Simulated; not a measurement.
Method: DFT PBE, scalar-relativistic, plane waves, PAW. Settings: cutoff 420 eV, Γ-centred meshes spaced at most about 0.3 Å⁻¹, and about 0.25 Å⁻¹ or finer for metals (2π included), Gaussian smearing. Spin is collinear in cells that carry moments; the others ran without spin or lost their moments.

Each guess is relaxed in cell and atoms at zero pressure, on a coarse mesh first where it starts far from rest and then on a converged one. The steps can't lower the symmetry of the start, but it can rise. Energies are static (0 K, no zero-point motion).

Two unrelaxed guesses for Sc2Al:

A.

Space group P-6m2 (No. 187). a = 2.953 Å, b = 2.953 Å, c = 13.909 Å, α = 90.00°, β = 90.00°, γ = 120.00°
| atom | site | symmetry | x | y | z |
| --- | --- | --- | --- | --- | --- |
| Sc | 1b | -6m2 | 0.0000 | 0.0000 | 0.5000 |
| Sc | 1c | -6m2 | 0.3333 | 0.6667 | 0.0000 |
| Sc | 2h | 3m. | 0.3333 | 0.6667 | 0.3333 |
| Al | 2g | 3m. | 0.0000 | 0.0000 | 0.8333 |

B.

Space group P-3m1 (No. 164). a = 4.627 Å, b = 4.627 Å, c = 2.833 Å, α = 90.00°, β = 90.00°, γ = 120.00°
| atom | site | symmetry | x | y | z |
| --- | --- | --- | --- | --- | --- |
| Sc | 2d | 3m. | 0.6667 | 0.3333 | 0.1667 |
| Al | 1b | -3m. | 0.0000 | 0.0000 | 0.5000 |

Question: Which guess leads to the lower structure, and by how much?

Answer: B ends lower, by 100 meV/atom. A: P-6m2 at 17.5 Å³/atom → P-6m2 at 22.2 Å³/atom; B: P-3m1 at 17.5 Å³/atom → P-3m1 at 21.4 Å³/atom. Counting all near atoms (those within 1.25 times the shortest distance at each site; a plus sign parts nearer from farther groups), the end of A has Sc 12, Al 12 and the end of B has Sc 14, Al 6+2+6. End of A. Conventional cell: a = 3.226 Å, c = 14.752 Å. Sc on a site of symmetry 3m has 3 Al at 3.01 Å and 9 Sc at 3.23–3.24 Å; Sc on a site of symmetry -6m2 is surrounded by 6 Al at 3.00 Å and 6 Sc at 3.23 Å; Al has 6 Sc at 3.00–3.01 Å and 6 Al at 3.23 Å; 1 more site not described. End of B. Conventional cell: a = 4.789 Å, c = 3.230 Å. Sc is surrounded by 3 Al at 2.92 Å, 8 Sc at 3.08–3.34 Å and 3 Al at 3.59 Å; around Al lie 6 Sc at 2.92 Å, 2 Al at 3.23 Å and 6 Sc at 3.59 Å.

Ends held by symmetry can be saddle points. Neither end is the lowest form computed: that has the Ni2In type, space group P6_3/mmc (No. 194), is reached from a Materials Project cell and lies 130 meV/atom below the better end. Another magnetic order may lie lower. Some structure types and database cells were kept out of the candidates from the start, so a known form may be missing.
